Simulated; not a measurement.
# VH2 (Fm-3m): bands and what follows from them

What do the bands of VH2 (Fm-3m) imply? The runs give the Fermi surface and transport coefficients.

Method: DFT PBE, scalar-relativistic, plane waves, PAW.

3 further runs of the same task are left out: 1 that didn't finish, 2 set aside as unsound or not needed. Runs told in other sessions of the task aren't counted.

## (1) The starting structure

Symmetry: Fm-3m, No. 225, cubic system. Conventional cell: a = 4.271 Å, b = 4.271 Å, c = 4.271 Å, α = 90.00°, β = 90.00°, γ = 90.00°. V (site symmetry m-3m) has 8 H at 1.85 Å in its first shell of neighbours. Around H (site symmetry -43m) lie 4 V at 1.85 Å.

Structure file:

```xyz
3
Lattice="0.0000 2.1355 2.1355 2.1355 0.0000 2.1355 2.1355 2.1355 0.0000" Properties=species:S:1:pos:R:3 pbc="T T T"
V     0.0000    0.0000    0.0000
H     1.0678    1.0678    1.0678
H     3.2033    3.2033    3.2033
```

The cell is the deposited one, not relaxed. An earlier run on this cell at PBE gave -6.97 GPa at 6.492 Å³/atom (14×14×14 mesh), no gap, no moment left. The cell is stretched at this level.

## (2) Bands on a fine mesh, Fermi surface

Contents of input.yaml:

```yaml
crystal:
  lattice:
    - [0.0, 2.1355000502, 2.1355000502]
    - [2.1355000502, 0.0, 2.1355000502]
    - [2.1355000502, 2.1355000502, 0.0]
  atoms:
    - { symbol: V, position: [0.0, 0.0, 0.0] }
    - { symbol: H, position: [0.25, 0.25, 0.25] }
    - { symbol: H, position: [0.75, 0.75, 0.75] }
basis:
  ecutwfc: 420
  ecutrho_ratio: 4
kpoints:
  mp_grid: { grid: [14, 14, 14] }
hamiltonian:
  xc: pbe
scf:
  occupations: { method: gaussian, width: 0.05 }
output:
  forces: true
  stress: true
  eigenvalues: true
  eigenstates:
    nscf_kmesh: { grid: [24, 24, 24] }
    de_dk: true
    e_range: [-2.5, 2.5]
  write_density: true
  write_potential: true
  elf: true
  volumetric_format: npy
```

Command:

```bash
$ dft run input.yaml --threads 4 --pin off --max-ram 9216MiB --backend cpu --events-out ev --progress --plain --runs-dir out
```

Log:

```text
Warning: RAYON_NUM_THREADS=4 ignored (pool sized by the plan → 4); use --threads N
Engine: dft, aarch64-unknown-linux-gnu
Pseudopotentials: kind: paw
Pseudopotential: V, paw, valence charge 13, recommended cutoff 420 eV (normal), V.paw
Pseudopotential: H, paw, valence charge 1, recommended cutoff 420 eV (normal), H.paw
Functional definition: PBE
  parameter kappa = 0.804
  parameter beta = 0.06672455060314922
  exchange = pbe_x(kappa = kappa, mu = beta*pi^2/3)
  correlation = pbe_c(beta = beta)
Crystal: 3 atoms, lattice volume = 19.477 Å³
Basis set: ecut = 420 eV, 339 PW (Γ), exchange–correlation on 48×48×48 points (8 copies of the dense FFT grid, shifted against one another)
Bands: 12, of which v1, the nominal top of the filled ones, is band 8 counted from 1 (7 counted from 0)
Symmetry: 48 space group operations
Space group: Fm-3m (ITA 225), of the structure as read, at distance tolerance 2.7e-5 Å
k-points: 104 of 2744
Non-local potential: V, projectors of the file, l = 0: 3, l = 1: 2, l = 2: 3, l = 3: 1
Non-local potential: H, projectors of the file, l = 0: 2, l = 1: 1
PAW form: soft (Blöchl's): semilocal exchange-correlation on the pseudo side does not see the compensation charge
PAW one-centre angular grid: V, 590 points (default); XC on 64 Gauss nodes
PAW one-centre angular grid: H, 110 points (default); XC on 64 Gauss nodes
Initial density: superposition of atomic densities (neutral atoms: chi_scale 0, normalization atom), corrected by the library's trained network
Initial wavefunctions: pseudopotential atomic-orbital guess
Functional: x = pbe(κ = 0.804, μ = 0.2195149727645171), c = pbe(β = 0.06672455060314922)
SCF iter   1: F=—  HF=-2944.766894 eV  |F-HF|=—  |Δ(HF+E_count)|=         —  Δρ=2.64e-3  dr2=6.96e-4  ethr=1.77e-3  ⟨swp⟩=3.9  Hψ=5838  notcnv=0
preconditioner: auto → none  [metal: Δε(μ)=0.026 eV  Ē_g=7.799 eV  σ=0.050 eV  W_gap=0.28  n_scr=8 (ndim 8)  ℏωp=22.3 eV  f_vac=0.000  D(μ)=1.11/eV (n_scr^D=14)  sad-step TF]
SCF iter   2: F=—  HF=-2944.767462 eV  |F-HF|=—  |Δ(HF+E_count)|=   5.67e-4  Δρ=1.65e-3  dr2=3.22e-4  ethr=4.64e-6  ⟨swp⟩=1.0  Hψ=2080  notcnv=0
SCF iter   3: F=—  HF=-2944.767660 eV  |F-HF|=—  |Δ(HF+E_count)|=   1.99e-4  Δρ=1.39e-4  dr2=1.08e-6  ethr=2.15e-6  ⟨swp⟩=2.1  Hψ=1460  notcnv=0
SCF iter   4: F=—  HF=-2944.767665 eV  |F-HF|=—  |Δ(HF+E_count)|=   4.52e-6  Δρ=3.80e-5  dr2=2.34e-7  ethr=7.19e-9  ⟨swp⟩=2.0  Hψ=1997  notcnv=0
SCF iter   5: F=—  HF=-2944.767665 eV  |F-HF|=—  |Δ(HF+E_count)|=   2.83e-8  Δρ=3.22e-6  dr2=7.08e-10  ethr=1.56e-9  ⟨swp⟩=3.0  Hψ=2005  notcnv=0
SCF iter   6: F=-2944.767665 eV  HF=-2944.767665 eV  |F-HF|=3.64e-12  |Δ(HF+E_count)|=  5.94e-10  Δρ=2.81e-7  dr2=4.97e-12  ethr=1.00e-12  ⟨swp⟩=4.2  Hψ=5298  notcnv=0
SCF 1 converged in 6 iterations: F = -2944.767665 eV  dr2 = 4.97e-12
NSCF: frozen V_eff on 413 k-points
SCF converged after 6 iterations
Free energy (F): -2944.767665 eV
Harris-Foulkes:  -2944.767665 eV  (|F-HF|=3.64e-12)
Internal energy: -2944.766287 eV  (E = F + TS)
E sigma→0 (E₀):  -2944.766976 eV
Entropy (-TS):   -0.001378 eV (-0.459 meV/atom)
Fermi energy:    13.048198 eV
--- Per-component energies (eV) ---
  E_band       = -193.637436
  E_kinetic    = 365.173001
  E_local      = -1089.776799  (includes V_loc(G=0)·N_el)
  E_nonlocal   = -42.738098
  E_hartree    = 481.607825
  E_xc         = -149.256262
  E_vxc        = -189.815221  (∫ρ·V_xc dr)
  E_paw        = -1114.158499  (= ΣΔE_a)
  E_vpaw       = -199.693690  (= ΣTr[D̂ρ^β])
  E_aug_tail   = -0.002311  (compensation charges beyond the density's cutoff)
  E_ewald      = -1395.615142
  E_smearing   = -0.001378  (= −TS)
  E_closure    = -0.000000  (closes the sum)
  Σ components = -2944.767665   (vs F -2944.767665, Δ=0.00e0)
--- Forces (eV/Å), atoms counted from 1 ---
  atom   1  V     -0.00000000    -0.00000000    -0.00000000
  atom   2  H     -0.00000000     0.00000000    -0.00000000
  atom   3  H      0.00000000    -0.00000000     0.00000000
  max |Σ_I F_I| component: 5.78e-19 eV/Å
--- Stress (GPa, compression-positive) ---
       -6.967391       0.000000       0.000000
        0.000000      -6.967391      -0.000000
        0.000000       0.000000      -6.967391
  P = ⅓ Tr σ = -6.9674 GPa (-69.674 kbar)
--- Band table (eV; the first three rows and the last of 104) ---
  k-point 0: bands = ["-51.5224", "-25.2202", "-25.2202", "-25.2202", "1.7196", "12.1119", "12.1119", "12.1119", "13.7673", "13.7673", "14.1005", "28.6479"]
  k-point 1: bands = ["-51.5201", "-25.2368", "-25.2223", "-25.2223", "1.8520", "11.4519", "12.1619", "12.1619", "13.7395", "13.7395", "14.8286", "27.3503"]
  k-point 2: bands = ["-51.5137", "-25.2829", "-25.2282", "-25.2282", "2.2373", "10.3990", "12.2856", "12.2856", "13.6878", "13.6878", "16.0499", "25.4977"]
  k-point 103: bands = ["-51.4604", "-25.4581", "-25.4120", "-25.3335", "6.9405", "7.0905", "10.4084", "13.4467", "14.6102", "15.9323", "16.8562", "19.2604"]
--- Fermi surface from the table of eigenstates, both spin states counted (twice the sheets' area in a run without spin) ---
  How far the three rows differ hints at the mesh's error and does not bound it.
  reading                E - E_F (eV)   area (Å⁻²)  resistivity times mean free path along x, y, z (Ω·m²), under one mean free path over the surface
  by tetrahedra                0.0029       41.092  7.4398e-16  7.4398e-16  7.4398e-16
  by the states' slopes       -0.0008       39.916  7.6590e-16  7.6590e-16  7.6590e-16
  on every second point        0.0065       39.528  7.7342e-16  7.7342e-16  7.7342e-16
```

Run time: 1.6 s. Hardware: 4 threads of Arm Neoverse V2, shared host; peak memory 0.32 GiB.

Result: volume 6.492 Å³/atom, pressure -6.97 GPa, no gap.

Bands that cross the Fermi level on the 24×24×24 mesh (edges cut at 2.5 eV from it):

| spin | band | lowest (eV) | highest (eV) |
| --- | --- | --- | --- |
| both | 8 | -0.94 | 1.54 |
| both | 9 | -0.28 | 1.56 |

The maps below are laid out on this run's own conventional cell (a, b, c = 4.271, 4.271, 4.271 Å).

Density in a lattice plane of the grid's cell (edges 4.27 and 4.27 Å, at 0.250 of the third edge), which holds H.

Values in e/Å³, 12 rows by 12 columns:
```
0.26 0.26 0.30 0.34 0.30 0.26 0.26 0.26 0.30 0.34 0.30 0.26
0.24 0.30 0.55 0.81 0.55 0.30 0.24 0.30 0.55 0.81 0.55 0.30
0.24 0.34 0.81 1.52 0.81 0.34 0.24 0.34 0.81 1.52 0.81 0.34
0.24 0.30 0.55 0.81 0.55 0.30 0.24 0.30 0.55 0.81 0.55 0.30
0.26 0.26 0.30 0.34 0.30 0.26 0.26 0.26 0.30 0.34 0.30 0.26
0.30 0.26 0.24 0.24 0.24 0.26 0.30 0.26 0.24 0.24 0.24 0.26
0.26 0.26 0.30 0.34 0.30 0.26 0.26 0.26 0.30 0.34 0.30 0.26
0.24 0.30 0.55 0.81 0.55 0.30 0.24 0.30 0.55 0.81 0.55 0.30
0.24 0.34 0.81 1.52 0.81 0.34 0.24 0.34 0.81 1.52 0.81 0.34
0.24 0.30 0.55 0.81 0.55 0.30 0.24 0.30 0.55 0.81 0.55 0.30
0.26 0.26 0.30 0.34 0.30 0.26 0.26 0.26 0.30 0.34 0.30 0.26
0.30 0.26 0.24 0.24 0.24 0.26 0.30 0.26 0.24 0.24 0.24 0.26
```
Columns run along the first of these edges and rows up along the second, over one cell in 12 and 12 even steps from the bottom left corner. Atoms in the plane (fractional): H at (0.25, 0.25), H at (0.75, 0.75), H at (0.25, 0.75), H at (0.75, 0.25).

ELF in the same plane.

Ten even steps from '0' (0.12) to '9' (0.99):
```
000012321000000012321000
000235653200000235653200
012478887421012478887421
124689998642124789998642
124799999742124799999742
124689998742124689998642
012478887421012478887421
000235653200000235653200
000012321000000012321000
000001110000000001110000
000012321000000012321000
000235653200000235653200
012478887421012478887421
124789998642124689998642
124799999742124799999742
124689998642124689998742
012478887421012478887421
000235653200000235653200
000012321000000012321000
000001110000000001110000
```
Columns run along the first of these edges and rows up along the second, over one cell in 24 and 20 even steps from the bottom left corner. Atoms in the plane (fractional): H at (0.25, 0.25), H at (0.75, 0.75), H at (0.25, 0.75), H at (0.75, 0.25).

Both are smooth fields of the valence electrons: close to the nuclei they are not physical.

The highest ELF values outside the cores: 0.99 at H.

ELF in the plane through atom 1 (V) and two of its nearest H neighbours, 7.2 Å on a side, that atom in the middle and its first bond to the right.

Ten even steps from '0' (0.11) to '9' (0.99):
```
6999621111137999504767612
6998421111126999403777511
3421000012222465200343101
1013430035642122100002343
1157773049996211111258996
2167674059996311111269996
1036541036641000111135774
1000102221012100134322232
1012478820367730379852111
0114899930576750399984110
1112589730377630288742101
2322234310012101222010001
4775311110001466301456301
6999621111136999504767612
6998521111126999403777511
3432000012212465300343101
1013430025642222100001243
1157773049996211111248996
2167674059997311111269996
```
Atoms in the plane (Å from the middle): H (3.1, -3.5), H (0.6, -1.7), H (-0.6, -3.5), H (-1.8, 0.0), V (-2.5, -3.5), H (-3.1, -1.7), H (3.1, 1.7), V (2.5, -1.7), H (1.8, 0.0), H (0.6, 3.5), V (0.0, 0.0), H (-0.6, 1.7), V (-2.5, 1.7), H (-3.1, 3.5), V (2.5, 3.5).

## (3) States of the whole zone by energy, transport at constant relaxation time

Changes to input.yaml since step 2:

```diff
@@ -22,9 +22,2 @@
   eigenvalues: true
-  eigenstates:
-    nscf_kmesh: { grid: [24, 24, 24] }
-    de_dk: true
-    e_range: [-2.5, 2.5]
-  write_density: true
-  write_potential: true
-  elf: true
-  volumetric_format: npy
+  states_by_energy: { minimum_broadening: 0.05 }
```

Command:

```bash
$ dft run input.yaml --threads 4 --pin off --max-ram 9216MiB --backend cpu --events-out ev --progress --plain --runs-dir out
```

Log:

```text
Warning: RAYON_NUM_THREADS=4 ignored (pool sized by the plan → 4); use --threads N
[... 9 set-up lines as earlier in the session ...]
Crystal: 3 atoms, lattice volume = 19.477 Å³
Basis set: ecut = 420 eV, 339 PW (Γ), exchange–correlation on 48×48×48 points (8 copies of the dense FFT grid, shifted against one another)
Bands: 12, of which v1, the nominal top of the filled ones, is band 8 counted from 1 (7 counted from 0)
[... 2 set-up lines as earlier in the session ...]
k-points: 104 of 2744
[... 8 set-up lines as earlier in the session ...]
SCF iter   1: F=—  HF=-2944.766894 eV  |F-HF|=—  |Δ(HF+E_count)|=         —  Δρ=2.64e-3  dr2=6.96e-4  ethr=1.77e-3  ⟨swp⟩=3.9  Hψ=5838  notcnv=0
preconditioner: auto → none  [metal: Δε(μ)=0.026 eV  Ē_g=7.799 eV  σ=0.050 eV  W_gap=0.28  n_scr=8 (ndim 8)  ℏωp=22.3 eV  f_vac=0.000  D(μ)=1.11/eV (n_scr^D=14)  sad-step TF]
SCF iter   2: F=—  HF=-2944.767462 eV  |F-HF|=—  |Δ(HF+E_count)|=   5.67e-4  Δρ=1.65e-3  dr2=3.22e-4  ethr=4.64e-6  ⟨swp⟩=1.0  Hψ=2080  notcnv=0
SCF iter   3: F=—  HF=-2944.767660 eV  |F-HF|=—  |Δ(HF+E_count)|=   1.99e-4  Δρ=1.39e-4  dr2=1.08e-6  ethr=2.15e-6  ⟨swp⟩=2.1  Hψ=1460  notcnv=0
SCF iter   4: F=—  HF=-2944.767665 eV  |F-HF|=—  |Δ(HF+E_count)|=   4.52e-6  Δρ=3.80e-5  dr2=2.34e-7  ethr=7.19e-9  ⟨swp⟩=2.0  Hψ=1997  notcnv=0
iter 5 did not close the SCF: its close was put off for the readings that it lacked (scf_convergence_deferred on its scf_iter line)
SCF iter   5: F=-2944.767665 eV  HF=-2944.767665 eV  |F-HF|=5.79e-10  |Δ(HF+E_count)|=   2.83e-8  Δρ=3.22e-6  dr2=7.08e-10  ethr=1.56e-9  ⟨swp⟩=3.0  Hψ=2005  notcnv=0
SCF iter   6: F=-2944.767665 eV  HF=-2944.767665 eV  |F-HF|=3.18e-12  |Δ(HF+E_count)|=  5.94e-10  Δρ=2.81e-7  dr2=4.93e-12  ethr=4.72e-12  ⟨swp⟩=1.7  Hψ=3589  notcnv=0
SCF 1 converged in 6 iterations: F = -2944.767665 eV  dr2 = 4.93e-12
NSCF: frozen V_eff on 8 k-points
SCF converged after 6 iterations
Free energy (F): -2944.767665 eV
Harris-Foulkes:  -2944.767665 eV  (|F-HF|=3.18e-12)
Internal energy: -2944.766287 eV  (E = F + TS)
E sigma→0 (E₀):  -2944.766976 eV
Entropy (-TS):   -0.001378 eV (-0.459 meV/atom)
Fermi energy:    13.048198 eV
--- Per-component energies (eV) ---
  E_band       = -193.637436
  E_kinetic    = 365.173001
  E_local      = -1089.776801  (includes V_loc(G=0)·N_el)
  E_nonlocal   = -42.738098
  E_hartree    = 481.607826
  E_xc         = -149.256262
  E_vxc        = -189.815221  (∫ρ·V_xc dr)
  E_paw        = -1114.158499  (= ΣΔE_a)
  E_vpaw       = -199.693690  (= ΣTr[D̂ρ^β])
  E_aug_tail   = -0.002311  (compensation charges beyond the density's cutoff)
  E_ewald      = -1395.615142
  E_smearing   = -0.001378  (= −TS)
  E_closure    = 0.000000  (closes the sum)
  Σ components = -2944.767665   (vs F -2944.767665, Δ=0.00e0)
--- Forces (eV/Å), atoms counted from 1 ---
  atom   1  V     -0.00000000    -0.00000000    -0.00000000
  atom   2  H      0.00000000     0.00000000    -0.00000000
  atom   3  H      0.00000000    -0.00000000    -0.00000000
  max |Σ_I F_I| component: 8.67e-19 eV/Å
--- Stress (GPa, compression-positive) ---
       -6.967386      -0.000000       0.000000
        0.000000      -6.967386      -0.000000
        0.000000       0.000000      -6.967386
  P = ⅓ Tr σ = -6.9674 GPa (-69.674 kbar)
--- Band table (eV; the first three rows and the last of 104) ---
  k-point 0: bands = ["-51.5224", "-25.2202", "-25.2202", "-25.2202", "1.7196", "12.1119", "12.1119", "12.1119", "13.7673", "13.7673", "14.1005", "28.6479"]
  k-point 1: bands = ["-51.5201", "-25.2368", "-25.2223", "-25.2223", "1.8520", "11.4519", "12.1619", "12.1619", "13.7395", "13.7395", "14.8286", "27.3503"]
  k-point 2: bands = ["-51.5137", "-25.2829", "-25.2282", "-25.2282", "2.2373", "10.3990", "12.2856", "12.2856", "13.6878", "13.6878", "16.0499", "25.4977"]
  k-point 103: bands = ["-51.4604", "-25.4581", "-25.4120", "-25.3335", "6.9405", "7.0905", "10.4084", "13.4467", "14.6102", "15.9323", "16.8562", "19.2604"]
```

Wall time 19 s (4 threads of Arm Neoverse V2, shared host); peak memory 0.8 GiB.

In short: volume 6.492 Å³/atom, pressure -6.97 GPa, a metal on this mesh.

A script then sums the file of states by energy over Fermi windows, for rigid-band transport at a constant relaxation time τ. Negative carriers are holes, and the chemical potential counts from the run's Fermi level:

| T (K) | electrons added (10¹⁹ cm⁻³) | chemical potential (eV) | σ/τ xx (10²⁰/Ω m s) | Seebeck xx (μV/K) | Lorenz xx (10⁻⁸ V²/K²) |
| --- | --- | --- | --- | --- | --- |
| 600 | 0 | -0.006 | 4.68 | -14 | 2.42 |
| 600 | 1 | -0.006 | 4.68 | -14 | 2.42 |
| 600 | -1 | -0.006 | 4.68 | -14 | 2.42 |
| 600 | 10 | -0.005 | 4.68 | -14 | 2.42 |
| 600 | -10 | -0.007 | 4.67 | -14 | 2.42 |
| 600 | 100 | 0.007 | 4.73 | -14 | 2.43 |
| 600 | -100 | -0.019 | 4.62 | -14 | 2.42 |
| 900 | 0 | -0.013 | 4.64 | -22 | 2.39 |
| 900 | 1 | -0.013 | 4.64 | -22 | 2.39 |
| 900 | -1 | -0.013 | 4.64 | -22 | 2.39 |
| 900 | 10 | -0.012 | 4.65 | -22 | 2.39 |
| 900 | -10 | -0.014 | 4.64 | -22 | 2.39 |
| 900 | 100 | 0.000 | 4.7 | -22 | 2.39 |
| 900 | -100 | -0.026 | 4.58 | -22 | 2.38 |

## (4) Summary of results

| quantity | value |
| --- | --- |
| Fermi-surface area, spins summed | 41.09 Å⁻² |
| resistivity × mean free path, xx and zz | 0.74, 0.74 × 10⁻¹⁵ Ω m² |
| largest S²σ/τ along x | at 900 K with 100 × 10¹⁹ cm⁻³ holes, S = -22 μV/K |

In words: On the fine mesh the Fermi surface has sheets from 2 bands. Among the cases computed, S²σ/τ along x is largest at 900 K for hole doping of 100 × 10¹⁹ cm⁻³. That is the edge of the range tried, not a located peak. Spin polarisation wasn't allowed in this run.
